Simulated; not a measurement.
# KAg2PS4: settings compared

Launch command:

```bash
dft run input.yaml --threads 1 --pin off --max-ram 2560MiB --backend cpu --events-out ev --progress --plain --runs-dir out
```

input.yaml:

```yaml
crystal:
  lattice:
    - [-3.340992, 3.340992, 4.106086]
    - [3.340992, -3.340992, 4.106086]
    - [3.340992, 3.340992, -4.106086]
  atoms:
    - { symbol: K, position: [0.5, 0.5, 0.0] }
    - { symbol: Ag, position: [0.75, 0.25, 0.5] }
    - { symbol: Ag, position: [0.25, 0.75, 0.5] }
    - { symbol: P, position: [0.0, 0.0, 0.0] }
    - { symbol: S, position: [0.32111, 0.32111, 0.36262] }
    - { symbol: S, position: [0.67889, 0.04151, 0.0] }
    - { symbol: S, position: [0.95849, 0.95849, 0.63738] }
    - { symbol: S, position: [0.04151, 0.67889, 0.0] }
  symmetry: { tolerance: 0.0003 }
kpoints:
  mp_grid: { grid: [4, 4, 4], shift: [0, 0, 0] }
magnetization:
  spin_polarized: false
scf:
  occupations: { method: fermi_dirac }
hamiltonian:
  pseudopotentials: { kind: paw }
  xc: pbe
basis:
  ecutwfc: 420
output:
  forces: true
  stress: true
  eigenvalues: true
  write_density: true
  write_potential: true
  elf: true
  volumetric_format: npy
```

Origin of the cell: a database entry, scaled a little.

The smearing width isn't typed, so it takes its default of 0.1 eV.

Output of this run (shortened):

```
Pseudopotentials: kind: paw
Pseudopotential: K, paw, valence charge 9, recommended cutoff 420 eV (normal), K.paw
Pseudopotential: Ag, paw, valence charge 19, recommended cutoff 420 eV (normal), Ag.paw
Pseudopotential: P, paw, valence charge 5, recommended cutoff 420 eV (normal), P.paw
Pseudopotential: S, paw, valence charge 6, recommended cutoff 420 eV (normal), S.paw
Functional definition: PBE
  exchange = pbe_x(kappa = kappa, mu = beta*pi^2/3)
  correlation = pbe_c(beta = beta)
Crystal: 8 atoms, lattice volume = 183.332 Å³
Basis set: ecut = 420 eV, 3589 PW (Γ), exchange–correlation on 90×90×90 points (8 copies of the dense FFT grid, shifted against one another)
Bands: 46, of which v1, the nominal top of the filled ones, is band 38 counted from 1 (37 counted from 0)
Symmetry: 8 space group operations
[… 10 lines left out …]
Initial density: superposition of atomic densities (neutral atoms: chi_scale 0, normalization atom), corrected by the library's trained network
Functional: x = pbe(κ = 0.804, μ = 0.219515), c = pbe(β = 0.066725)
SCF iter   1: F=—  HF=-21086.680222 eV  Δρ=1.09e-3  dr2=1.65e-3
SCF iter   2: F=—  HF=-21086.681133 eV  Δρ=6.13e-4  dr2=7.90e-4
SCF iter   3: F=—  HF=-21086.681358 eV  Δρ=3.36e-4  dr2=1.49e-4
SCF iter   4: F=—  HF=-21086.681597 eV  Δρ=8.86e-5  dr2=1.40e-5
SCF iter   5: F=—  HF=-21086.681711 eV  Δρ=4.51e-5  dr2=6.78e-6
SCF iter   6: F=—  HF=-21086.681711 eV  Δρ=1.13e-5  dr2=2.88e-7
SCF iter   7: F=-21086.681711 eV  HF=-21086.681711 eV  Δρ=3.07e-6  dr2=2.78e-8
SCF 1 converged in 7 iterations: F = -21086.681711 eV  dr2 = 2.78e-8
SCF converged after 7 iterations
Free energy (F): -21086.681711 eV
Harris-Foulkes:  -21086.681711 eV  (|F-HF|=2.01e-9)
Internal energy: -21086.681421 eV  (E = F + TS)
E sigma→0 (E₀):  -21086.681566 eV
Entropy (-TS):   -0.000290 eV (-0.036 meV/atom)
Fermi energy:    7.489653 eV
--- Per-component energies (eV) ---
  E_band       = -902.771202
  E_kinetic    = 1811.552454
  E_local      = -8242.955035  (includes V_loc(G=0)·N_el)
  E_nonlocal   = 322.969492
  E_hartree    = 3567.213368
  E_xc         = -954.307176
  E_vxc        = -1044.281453  (∫ρ·V_xc dr)
  E_paw        = -11559.822493  (= ΣΔE_a)
  E_vpaw       = -884.476569  (= ΣTr[D̂ρ^β])
  E_aug_tail   = 0.000630  (compensation charges beyond the density's cutoff)
  E_ewald      = -6031.332662
  E_smearing   = -0.000290  (= −TS)
  Σ components = -21086.681711   (vs F -21086.681711, Δ=0.00e0)
--- Forces (eV/Å), atoms counted from 1 ---
  atom   1  K      0.000000     0.000000     0.000000
  atom   2  Ag     0.000000     0.000000     0.000000
  atom   3  Ag     0.000000    -0.000000     0.000000
  atom   4  P      0.000000     0.000000     0.000000
  atom   5  S      0.079640     0.079640     0.119965
  atom   6  S      0.079640    -0.079640    -0.119965
  atom   7  S     -0.079640    -0.079640     0.119965
  atom   8  S     -0.079640     0.079640    -0.119965
  max |Σ_I F_I| component: 2.78e-17 eV/Å
--- Stress (GPa, compression-positive) ---
        0.490007       0.000000       0.000000
        0.000000       0.490007       0.000000
        0.000000      -0.000000       1.238187
  P = ⅓ Tr σ = 0.7394 GPa (7.394 kbar)
```

The same input was run again with these changes:

1. `magnetization` { spin_polarized: false } → { spin_polarized: true } (starts: ferro); typed moments: K1 2, Ag2 2, Ag3 1, P4 2, S5 3, S6 2, S7 1, S8 3
2. `basis.ecutwfc` 420 → "800 eV"
3. `scf.algorithm` default → direct_min; `scf.n_extra_bands` default → 4
4. `kpoints.mp_grid.grid` [4, 4, 4] → [3, 3, 3]; `scf.mixing.algorithm` default → msr1; `scf.mixing.beta` default → 0.2

```csv
run,end,SCF iterations,P (GPa),max force component (eV/Å),gap on mesh (eV),moment (μB),ΔE(σ→0) (meV/atom)
base,converged,7,0.74,0.120,1.06,–,0
1,converged,15,0.74,0.120,1.06,0.00,0.00
2,converged,7,0.74,0.120,1.06,–,-0.85
3,converged,6,0.74,0.120,1.06,–,0.00
4,converged,9,0.70,0.112,1.44,–,-0.39
```

Energies are compared only where functional, datasets, charge and starting cell are the same.

Run 1: a starting moment was lost.

The base run ran for 7.3 s on 1 thread of AMD EPYC 9R14 (Zen 4), with other jobs on the host, peak memory 0.49 GiB, from the program's own first density.
